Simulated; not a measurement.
# WO3 under changes of volume

One of the cells (13.785 Å³/atom); the others are scaled copies at fixed shape and fractional positions:

```
W O
1.0
     3.80620    0.00000    0.00000
     0.00000    3.80620    0.00000
     0.00000    0.00000    3.80620
W O
1 3
Direct
  0.00000 0.00000 0.00000
  0.50000 0.00000 0.00000
  0.00000 0.50000 0.00000
  0.00000 0.00000 0.50000
```

The cell comes from a database or a generator and needn't be the stable form of this composition.

* Program: an electronic-structure code
* Functional: PBE
* Potentials or basis: built-in PAW
* Cutoff: 420 eV (not typed: the program's choice for these potentials)
* k mesh: 7 × 7 × 7
* Occupations: fermi-dirac, width 0.05 eV
* Spin: no spin polarisation

```tsv
volume (Å³/atom)	energy over the lowest point (meV/atom)	pressure (GPa)	gap on the mesh (eV)
12.958	65.05	21.5	0.80
13.234	?	?	?
13.510	13.29	9.1	0.74
13.785	2.33	3.8	0.71
14.061	0.00	-1.0	0.68
14.337	5.36	-5.2	0.65
14.612	17.64	-9.0	0.63
```

What does the run at 13.234 Å³/atom give?

Energy over the lowest point 33.93 meV/atom; pressure 14.9 GPa; gap on the mesh 0.77 eV.

Worked out: A Birch-Murnaghan fit of order 3 (a polynomial in V^(-2/3)) to the other rows has its minimum at 14.00 Å³/atom with B0 = V·E''(V) = 233 GPa and B' = 4.4. It gives 33.82 meV/atom at 13.234 Å³/atom, against the run's 33.93, and -dE/dV = 14.9 GPa, against 14.9. A straight line through the other rows of the gap, of slope -1.44 eV per unit of ln V, gives 0.77 eV, against the run's 0.77.

Energies are extrapolated to zero smearing.

Caveats: odd divisions of the mesh miss points on the zone boundary, where band edges often lie, so the gap on the mesh can be too wide; spin-orbit coupling is left out, which moves the levels of the heavy elements.

A mesh can miss the band edges.

Timing: 7 timed runs behind this (PBE single point; inputs of 4 atoms) needed 0.81 to 1.1 s of wall time each (median 0.82 s), on 2 threads of Arm Neoverse V1. Launch command: `dft run input.yaml --threads 2 --pin off --max-ram 5120MiB --backend cpu --events-out ev --progress --plain --runs-dir out`. The hosts were shared with other jobs. The program was a development build.
